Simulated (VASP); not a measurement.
Input of a VASP 6.6.1 run:

INCAR

```
PREC = Accurate
ENCUT = 520
EDIFF = 1E-8
ISMEAR = 0
SIGMA = 0.02
LREAL = F
LASPH = T
NELM = 60
ALGO = Fast
ISIF = 2
LWAVE = F
LCHARG = F
GGA = PE
LEFG = T
```

File KPOINTS:

```
Automatic mesh
0
Gamma
  4 4 5
```

File POSCAR:

```
WO3
1.0
    5.3031000000      0.0000000000      0.0000000000
    0.0000000000      5.3031000000      0.0000000000
    0.0000000000      0.0000000000      3.9348000000
W O
2 6
Direct
    0.0000000000      0.5000000000      0.0664000000
    0.5000000000      0.0000000000      0.9336000000
    0.0000000000      0.5000000000      0.5060000000
    0.5000000000      0.0000000000      0.4940000000
    0.2500000000      0.2500000000      0.0000000000
    0.7500000000      0.2500000000      0.0000000000
    0.7500000000      0.7500000000      0.0000000000
    0.2500000000      0.7500000000      0.0000000000
```

Potentials or basis: VASP PAW PBE potentials, release 64 (W_sv, O).

Launch:

```bash
$ cat potpaw_PBE.64/W_sv/POTCAR potpaw_PBE.64/O/POTCAR > POTCAR
$ mpirun -np 1 vasp_std > vasp.out
```

(1) Estimate the pressure.

(2) What does it give for the band gap on the k mesh?

(3) Predict the largest force.

Results:

(1) 9.6 GPa.

(2) 0.62 eV, indirect (least direct gap 0.63 eV).

(3) 1.542 eV/Å.

Caveat: spin-orbit coupling is left out, which moves the levels of the heavy elements; an odd mesh through Γ misses points on the zone boundary, where band edges often lie; the cell was measured hot, at 1200 K; forces of over 1 eV/Å show positions far from the minimum, so gaps and moduli don't describe the material at rest.

The VASP run behind this (8 atoms in its input) needed 47 s on one MPI rank of Intel Xeon 6975P-C (Granite Rapids). The host was shared with other jobs.
